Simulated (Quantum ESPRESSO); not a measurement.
Crystal: CuPd (Skaergaardite).

```
Pd Cu
1.0
     2.98800    0.00000    0.00000
     0.00000    2.98800    0.00000
     0.00000    0.00000    2.98800
Pd Cu
1 1
Direct
  0.50000 0.50000 0.50000
  0.00000 0.00000 0.00000
```

* Program: Quantum ESPRESSO 7.5
* Task: phonons
* Functional: AM05
* Potentials or basis: GBRV 1.5 PBE
* Cutoff: 612 eV
* Density cutoff: 4898 eV
* k mesh: 9 × 9 × 9
* Occupations: gaussian, width 0.136 eV
* Spin: no spin polarisation
* Mixing beta: 0.5
* Most SCF iterations: 120
* SCF threshold: 4e-10 Ry

The cell and the atoms were relaxed first, to 12.92 Å³/atom (a = 2.957 Å, b = 2.957 Å, c = 2.957 Å, α = 90.00°, β = 90.00°, γ = 90.00°), and the response was taken there.

At Γ the optical frequencies are 227 227 227 cm⁻¹, at a pressure of 0.1 GPa.

How do the modes respond when the cell is scaled evenly, at fixed shape?

The highest mode has a Grüneisen parameter of 2.19 and moves by +2.6 cm⁻¹ per GPa. None of the listed modes softens on compression. The pressures give a bulk modulus of about 189 GPa.

Frequencies at 99 % and 101 % of the volume (pressures 2.0 and -1.7 GPa), ions relaxed:
| mode | 99 % (cm⁻¹) | 101 % (cm⁻¹) | Grüneisen parameter |
| --- | --- | --- | --- |
| 4 | 232.3 | 222.4 | 2.19 |
| 5 | 232.3 | 222.4 | 2.19 |
| 6 | 232.3 | 222.4 | 2.19 |

Modes are matched by their order; those that don't vary smoothly over the three volumes are left out.

Caveat: the mesh is thin for the phonons of a metal; the potentials were made for another functional, which shifts forces and pressure.

The AM05 phonon run behind this needed 10 min of wall time on one thread of Arm Neoverse V2. The host was shared, so the time is rough.
